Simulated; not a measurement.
Debugging the levels without and with spin-orbit coupling of SnS, space group Aem2 (Python API).

The script, `soc_sns.py`:
```python
# -*- coding: utf-8 -*-
"""Levels of SnS without and with spin-orbit coupling."""

import dft as az

xtal = (
    az.Lattice.from_parameters(11.015138, 5.782598, 5.879954, alpha=90, beta=90, gamma=90)
    .space_group(39, hermann_mauguin="Aem2")
    .atom("Sn", (0.133135, 0.25, 0.987316))
    .atom("S", (0.097744, 0.75, 0.036684))
    .primitive()
)

job = (
    xtal.calculation()
    .functional("PBEsol")
    .basis(25)
    .kpoints(2, 5, 5)
    .occupations("Fixed")
    .scf(max_iterations=60)
    .band_table()
)
for label, variant in (("scalar-relativistic", job), ("spin-orbit", job.spin(soc=True))):
    r = variant.run(threads=1).report
    zero = r["band_edges_ev"][0] if r.get("band_edges_ev") else r["fermi_energy_ev"]
    near = [round(e - zero, 3) for e in r["eigenvalues_ev"][0] if abs(e - zero) < 2]
    print(label)
    print("  band edges (eV):", [round(e, 3) for e in r.get("band_edges_ev") or []] or "none reported")
    print("  levels at k =", r["kpoints_frac"][0], "within 2 eV of the zero:", near)
```

Output of `python soc_sns.py`:
```text
DeckWarning: basis.ecutwfc = 25 eV is below the records' recommended 420 eV, and the density's cutoff is lower with it unless basis.ecutrho_ratio is high enough to keep the records' density cutoff: compare with a run at a higher cutoff
DeckWarning: basis.ecutrho_ratio 4 (ecutrho = 100 eV, dense FFT grid 18×8×8): the grid does not resolve the core-correction charge of Sn (measure 23.21 e/Å^2.5), S (5.68); warned from 0.08. The [...]
RunWarning: iter 1: σ=0 fill of 20 bands saw a band overlap (occupied 11.8619 eV > unoccupied 11.4468 eV) — on an unconverged iterate often a transient of an unconverged empty band; one that stands [...]
RunWarning: the bands overlap at the fill by count (20 filled at each k-point of a channel): the highest filled level, 9.994024 eV at k-index 11, stands 3.3104 eV over the lowest empty one, 6.683665 [...]
scalar-relativistic
  band edges (eV): none reported
  levels at k = [0.0, 0.0, 0.0] within 2 eV of the zero: [-0.541, -0.438, 0.559]
DeckWarning: basis.ecutrho_ratio 4 (ecutrho = 100 eV, dense FFT grid 18×8×8): the grid does not resolve the core-correction charge of Sn (measure 23.22 e/Å^2.5), S (5.68); warned from 0.08. The [...]
spin-orbit
  band edges (eV): none reported
  levels at k = [0.0, 0.0, 0.0] within 2 eV of the zero: [-0.546, -0.546, -0.436, -0.436]
```
(Warnings from the package without file and line, shortened, repeats left out.)

The script ran to its end, but the result can't be trusted. Why?

The fault: a cutoff meant in rydberg is read as eV, so the basis is far too small. Mended:

```diff
--- before
+++ after
@@ -16,3 +16,3 @@
     .functional("PBEsol")
-    .basis(25)
+    .basis(470)
     .kpoints(2, 5, 5)
```

With that change:

Output of `python soc_sns.py`:
```text
scalar-relativistic
  band edges (eV): [1.81, 3.327]
  levels at k = [0.0, 0.0, 0.0] within 2 eV of the zero: [-1.692, -1.642, 0.0, 1.694]
spin-orbit
  band edges (eV): [1.804, 3.249]
  levels at k = [0.0, 0.0, 0.0] within 2 eV of the zero: [-1.737, -1.737, -1.611, -1.611, -0.0, 0.0, 1.679, 1.679]
```

Reading the output:
- The cell holds layers, chains or clusters in vacuum, no bulk phase.
- The computed bands are complete only to about 3.0 eV above the Fermi level.
- Points of the mesh across the vacuum add cost only.
- This cell is a computed structure, which may not be the phase found in nature.
- Gaps and levels are Kohn-Sham values on a finite set of k-points.
- With spin-orbit coupling each level holds one electron and, with inversion or at time-reversal points, comes in pairs; a window in energy can cut a split set.
- It ran for 67 s on 1 thread of Arm Neoverse V2, on a shared host, peak memory 0.86 GiB.

(A comment or docstring line of the script was reworded after the run, the code is as it ran; lines on the test bed's own set-up are left out of the output.)
